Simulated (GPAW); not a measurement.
Input of a GPAW 26.7.0 run:

The input run.py:

```python
from ase import Atoms
from ase.eos import EquationOfState
from ase.io import Trajectory
from ase.units import GPa
from ase.parallel import parprint
from gpaw import GPAW, PW

atoms = Atoms(['N', 'B'],
              cell=[[1.2511217832, 0.7223354983, 3.3729344033],
                    [-1.2511217832, 0.7223354983, 3.3729344033],
                    [0.0, -1.4446709966, 3.3729344033]],
              scaled_positions=[[0.6672382, 0.6672382, 0.6672382],
                                [0.0003288, 0.0003288, 0.0003288]],
              pbc=True)

traj = Trajectory('eos.traj', 'w')
volumes, energies = [], []
for x in [0.94, 0.96, 0.98, 1.0, 1.02, 1.04, 1.06]:
    a = atoms.copy()
    a.set_cell(atoms.cell * x**(1 / 3), scale_atoms=True)
    calc = GPAW(mode=PW(800),
                xc='MGGA_X_R2SCAN+MGGA_C_R2SCAN',
                kpts={'size': (10, 10, 10), 'gamma': True},
                occupations={'name': 'fermi-dirac', 'width': 0.05},
                nbands=11,
                convergence={'density': 1e-05, 'energy': 1e-05},
                maxiter=150,
                txt=f'eos-{x:.2f}.txt')
    a.calc = calc
    energies.append(a.get_potential_energy(force_consistent=True))
    volumes.append(a.get_volume())
    p = -a.get_stress()[:3].mean() / GPa
    calc.write(f'eos-{x:.2f}.gpw')
    traj.write(a)
    parprint(f'{x:.2f} {volumes[-1]:10.4f} A^3 {energies[-1]:14.6f} eV {p:9.3f} GPa', flush=True)

v0, e0, B = EquationOfState(volumes, energies, eos='birchmurnaghan').fit()
parprint(f'V0 = {v0:.4f} A^3, E0 = {e0:.6f} eV, B0 = {B / GPa:.2f} GPa')
```

Potentials or basis: GPAW PAW data sets (gpaw-data 1.2.1), pw.

Launch:

```bash
$ OMP_NUM_THREADS=1 mpirun -n 4 gpaw python run.py
```

**Question.** What does it give for the bulk modulus at fixed shape and positions?

**Answer.** 244 GPa (rough).

**Question.** Estimate the equilibrium volume.

**Answer.** 9.14 Å³/atom (rough: see the caveat).

Energy against volume, from the lowest point:
| volume (Å³/atom) | energy (meV/atom) |
| --- | --- |
| 8.596 | 26.87 |
| 8.779 | 11.41 |
| 8.962 | 2.62 |
| 9.145 | 0.00 |
| 9.328 | 2.93 |
| 9.510 | 10.91 |
| 9.693 | 23.51 |

Caveat: the cell was scaled at fixed shape and fractional positions, which overstates the stiffness of a crystal with free parameters, most of all of layers and chains; the PAW data sets were made with another functional, which shifts forces and pressure a little; the program warned that so skewed a cell can give wrong results.

The r2SCAN equation of state behind this (2 atoms in its input) needed 2.6 min of wall time on 4 MPI ranks of Arm Neoverse V2. The host was shared with other jobs.
